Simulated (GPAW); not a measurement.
Ni: equation of state with r2SCAN

Ni:

```
Ni
1.0
     0.00000    1.73757    1.73757
     1.73757    0.00000    1.73757
     1.73757    1.73757    0.00000
Ni
1
Direct
  0.00000 0.00000 0.00000
```

| Property | Result |
| --- | --- |
| Program | GPAW 26.7.0 |
| Task | equation of state |
| Functional | r2SCAN |
| Potentials or basis | GPAW PAW data sets (gpaw-data 1.2.1) |
| Cutoff | 600 eV |
| Basis | pw |
| k mesh | 13 × 13 × 13 |
| Occupations | fermi-dirac, width 0.05 eV |
| Spin | collinear spin, ferromagnetic start |
| Starting moments | [1.0] μB |
| Ranks | 4 |
| Maxiter | 150 |
| Eos scales | [0.94, 0.96, 0.98, 1.0, 1.02, 1.04, 1.06] |

```
Equilibrium volume : 10.70 Å³/atom (rough: see the caveat)
Bulk modulus       : 206 GPa (rough)
```

Energy against volume, from the lowest point:
| volume (Å³/atom) | energy (meV/atom) |
| --- | --- |
| 9.862 | 49.18 |
| 10.072 | 26.38 |
| 10.282 | 11.14 |
| 10.492 | 2.60 |
| 10.702 | 0.00 |
| 10.912 | 2.58 |
| 11.122 | 10.01 |

It took 4.6 min on 4 MPI ranks on Arm Neoverse V1, with other jobs on the host, peak memory 0.47 GiB a rank.

Caveat: the stock nickel data set gives pressures a few GPa off other programs; the PAW data sets were made with another functional, which shifts forces and pressure a little.
